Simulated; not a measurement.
**Computed properties of BiF$_{3}$**

```yaml
crystal:
  lattice:
    - [0.00000, 2.88249, 2.88249]
    - [2.88249, 0.00000, 2.88249]
    - [2.88249, 2.88249, 0.00000]
  atoms:
    - { symbol: Bi, position: [0.00000, 0.00000, 0.00000] }
    - { symbol: F, position: [0.25000, 0.25000, 0.25000] }
    - { symbol: F, position: [0.50000, 0.50000, 0.50000] }
    - { symbol: F, position: [0.75000, 0.75000, 0.75000] }
```

Atom numbers follow the list: Bi1, F2, F3, F4.

The cell is the one relaxed in the Materials Project (mp-23301), not relaxed further here; entries there can be hypothetical.

No spin–orbit coupling, which matters for the heavy atoms here.

Levels of theory: DFT, r2SCAN, all-electron LAPW, scalar-relativistic; DFT, r2SCAN, PAW with the program's default frozen-core files, scalar-relativistic.

For LAPW: a Γ-centred 8×8×8 k mesh, Fermi–Dirac smearing of 0.02 eV, basis error target 1 meV/atom, no spin polarisation. PAW takes a cutoff of 500 eV at this cell (files made with PBE, cores remade for this functional). The runs share mesh, smearing and spin set-up. Values come from LAPW unless marked.

```yaml
Löwdin_charges_with_0.12_e_of_the_cell_spilling_out_of_the_atomic_basis_so_their_sizes_and_signs_hang_on_that_basis: Bi1 1.82, F2 -0.53, F3 -0.64 e
Pressure_at_this_cell: -4.10 GPa
Smallest_direct_gap_on_the_path: 4.86 eV
Volume_per_atom: 11.97 Å³
```

Q: Give the computed value. Band gap.

A: 4.65 eV, indirect from W (0.5, 0.25, 0.75) to the line Γ–X (0.5, 0, 0.5).

Q: Predict this quantity. Bader charges (from the PAW run).

A: Bi1 +2.31, F2 -0.76, F3 -0.78 e.

Two timed runs behind this (inputs of 4 atoms) needed 24 s of wall time each, on one thread (processor not recorded). The program was a development build.
